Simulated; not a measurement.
Runs of the program on Ac. The structure is cubic, space group Fm-3m (No. 225). Conventional cell: a = 5.311 Å, b = 5.311 Å, c = 5.311 Å, α = 90.00°, β = 90.00°, γ = 90.00°. Ac (site symmetry m-3m) has 12 Ac at 3.76 Å as nearest neighbours.

```tsv
task	level	potentials or basis	spin	U	cell	k mesh	cutoff (eV)	smearing	double counting	hubbard projectors	atoms under strain	other keys	gap on the mesh (eV)	pressure (GPa)
single point	PBE	built-in PAW earlier set	off	-	cell strained at random at fixed volume	9 × 9 × 9	590	fermi-dirac 0.05 eV	-	-	-	-	none	6.3
electron localisation function	BPBE+U	built-in PAW earlier set	SOC, no magnetisation	Ac f U = 8.0 eV	cell strained at random at fixed volume	9 × 9 × 9	590	tetrahedron	fll	ortho-atomic (the default)	-	scf.occupations.width = left out; …	none	13.2
single point	PBE	built-in PAW earlier set	off	-	as given	9 × 9 × 9	590	fermi-dirac 0.05 eV	-	-	-	-	none	6.3
projected density of states	revPBE	NC	SOC, no magnetisation	-	volume scaled by 1.25	9 × 9 × 9	850	gaussian 0.15 eV	-	-	-	-	none	0.0
elastic constants	RPBE	built-in PAW earlier set	SOC, no magnetisation	-	as given	6 × 6 × 6	590	fermi-dirac 0.15 eV	-	-	relaxed	-	none	(a)
```

Task: Fill in the values left out.

Result: (a) 8.1.

Caveats: spin-orbit coupling is left out, which moves the levels of the heavy elements (some runs); the PAW data sets come from PBE, with cores solved anew for the run's functional, which leaves a small shift of forces and pressure (some runs); U without spin polarisation on a metal has little footing (some runs); the U is typed as a test and isn't derived for this compound (some runs); with tetrahedron occupations forces and stress needn't match the slope of the energy (some runs); the potentials were made for another functional, which shifts forces and pressure (some runs); the cell is more than 3 GPa from zero pressure, which shifts response properties (some runs).

A k mesh can miss the band edges, and rows without SOC leave out spin-orbit coupling on Ac.

A gap of «none» marks a metal or a gap under the smearing width.

Cost: 5 timed runs behind this took 2.5 to 81 s of wall time each (median 27 s), on 1 to 2 threads of Intel Xeon Platinum 8488C (Sapphire Rapids) or Intel Xeon at 2.3 GHz. For example: PBE single point (2 runs), 2.5 to 27 s each on one thread; RPBE elastic-constant run with spin-orbit coupling, 23 s on 2 threads. Launch command of the longest: `dft run input.yaml --threads 2 --pin off --max-ram 5120MiB --backend cpu --events-out ev --progress --plain --runs-dir out`. Each time covers all that its run computed. The hosts were shared with other jobs. The program was a development build.
